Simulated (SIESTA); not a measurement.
Wanted: the native input for a SIESTA 5.4.2 run.

```yaml
Task: single point
Functional: PBE
Potentials_or_basis: PseudoDojo 0.4 standard (PBE files)
Basis: DZP (energy shift 0.003 Ry; two zetas on semicore shells)
Grid_cutoff: 800 Ry
Energy_shift: 0.003 Ry
k_mesh: 6 × 6 × 7
Occupations: fermi-dirac, width 0.05 eV
Spin: collinear spin, ferromagnetic start
Starting_moments: "[0.0, 2.0, 2.0] μB"
Fixed_moment: 2 μB
```

Co2As:

```xyz
3
Lattice="3.9156 0.0000 0.0000 -1.9578 3.3910 0.0000 0.0000 0.0000 2.7605" Properties=species:S:1:pos:R:3 pbc="T T T"
As    0.0000    0.0000    1.3802
Co    0.0000    2.2607    1.3802
Co    1.9578    1.1303    0.0000
```

The cell comes from a database or a generator and needn't be the stable form of this composition.

These files were run (other wordings do the same):

Co2As.fdf

```
SystemName                      Co2As
SystemLabel                     Co2As
NumberOfSpecies                 2
NumberOfAtoms                   3
%block ChemicalSpeciesLabel
  1  33 As
  2  27 Co
%endblock ChemicalSpeciesLabel
%include structure.fdf

%block kgrid.MonkhorstPack
    6   0   0  0.0
    0   6   0  0.0
    0   0   7  0.0
%endblock kgrid.MonkhorstPack
XC.Functional                   GGA
XC.Authors                      PBE
PAO.BasisSize                   DZP
PAO.EnergyShift                 0.003 Ry
Mesh.Cutoff                     800 Ry
Spin                            polarized
%block DM.InitSpin
    1   0.000
    2   2.000
    3   2.000
%endblock DM.InitSpin
Spin.Fix                        true
Spin.Total                      2.00
OccupationFunction              FD
ElectronicTemperature           0.05 eV
MaxSCFIterations                200
SCF.MustConverge                false
SCF.Mixer.Method                Pulay
SCF.Mixer.Weight                0.1
SCF.Mixer.History               10
SCF.DM.Tolerance                5.0e-05
SCF.H.Tolerance                 1.0e-03 eV
WriteForces                     true
Charge.Mulliken                 end
%block PAO.Basis
  As 4
  n=4 0 2
    5.512 0.000
  n=4 1 2
    7.356 0.000
  n=3 2 2
    2.890 0.000
  n=4 2 1
    7.356
  Co 5
  n=3 0 2
    2.527 0.000
  n=4 0 2
    7.356 0.000
  n=3 1 2
    2.822 0.000
  n=4 1 1
    7.356
  n=3 2 2
    4.649 0.000
%endblock PAO.Basis
```

structure.fdf

```
LatticeConstant                 1.0 Ang
%block LatticeVectors
     3.9156008045     0.0000000000     0.0000000000
    -1.9578004022     3.3910097678     0.0000000000
     0.0000000000     0.0000000000     2.7604960000
%endblock LatticeVectors
AtomicCoordinatesFormat         Fractional
%block AtomicCoordinatesAndAtomicSpecies
     0.0000000000     0.0000000000     0.5000000000  1  As
     0.3333333333     0.6666666667     0.5000000000  2  Co
     0.6666666667     0.3333333333     0.0000000000  2  Co
%endblock AtomicCoordinatesAndAtomicSpecies
```

Potentials or basis: PseudoDojo 0.4 standard (PBE files), DZP (energy shift 0.003 Ry; two zetas on semicore shells).

Run with:

```console
$ siesta Co2As.fdf > Co2As.out 2>&1
```

It gave:

| Property | Result |
| --- | --- |
| Pressure | 4.3 GPa |
| Net moment | 2.00 μB per cell |
| Site moments | As -0.13; Co +0.85, +1.28 μB |

Caveat: the moment is held away from its start; short orbitals over semicore shells can move pressures by several GPa; the basis of atomic orbitals isn't converged, which shifts pressures, moduli and gaps; the total moment is fixed, so each spin has its own Fermi level.

It took 2.8 min on 1 thread of Arm Neoverse V1 (shared host), peak memory 0.34 GiB.
